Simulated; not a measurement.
Crystal: TaRu.

```
Ta Ru
1.0
     3.18700    0.00000    0.00000
     0.00000    3.18700    0.00000
     0.00000    0.00000    3.18700
Ta Ru
1 1
Direct
  0.50000 0.50000 0.50000
  0.00000 0.00000 0.00000
```

* Program: an electronic-structure code
* Task: relaxation of cell and atoms
* Functional: BLYP
* Potentials or basis: built-in PAW
* Cutoff: 420 eV (not typed: the program's choice for these potentials)
* k mesh: 8 × 8 × 8
* Occupations: fermi-dirac, width 0.05 eV
* Spin: no spin polarisation

At the start: volume 16.19 Å³/atom.

Where does the relaxation end?

It ends after 4 steps and the volume is 16.62 Å³/atom (+2.7 %); space group Pm-3m (No. 221, to 0.05 Å).

Step by step:
```csv
step,energy change (eV),largest force (eV/Å),volume (Å³)
1,0.0000,0.0000,32.37
2,-0.0159,0.0000,33.31
3,-0.0161,0.0000,33.23
4,-0.0164,0.0000,33.23
```

Final structure:
```yaml
crystal:
  lattice:
    - [3.21502, 0.00000, 0.00000]
    - [0.00000, 3.21502, 0.00000]
    - [0.00000, 0.00000, 3.21502]
  atoms:
    - { symbol: Ta, position: [0.50000, 0.50000, 0.50000] }
    - { symbol: Ru, position: [0.00000, 0.00000, 0.00000] }
```

Caveat: the plane-wave basis is chosen anew once the cell has moved, so the energies of steps on either side of that aren't comparable; the PAW data sets come from PBE, with cores solved anew for the run's functional, which leaves a small shift of forces and pressure.

The BLYP cell relaxation behind this (2 atoms in its input) took 4.8 s of wall time on 2 threads of Arm Neoverse V1, with a peak memory of 0.32 GiB. Command: `dft run input.yaml --threads 2 --pin off --max-ram 5632MiB --backend cpu --events-out ev --progress --plain --runs-dir out`. The host was shared with other jobs. The program was a development build.
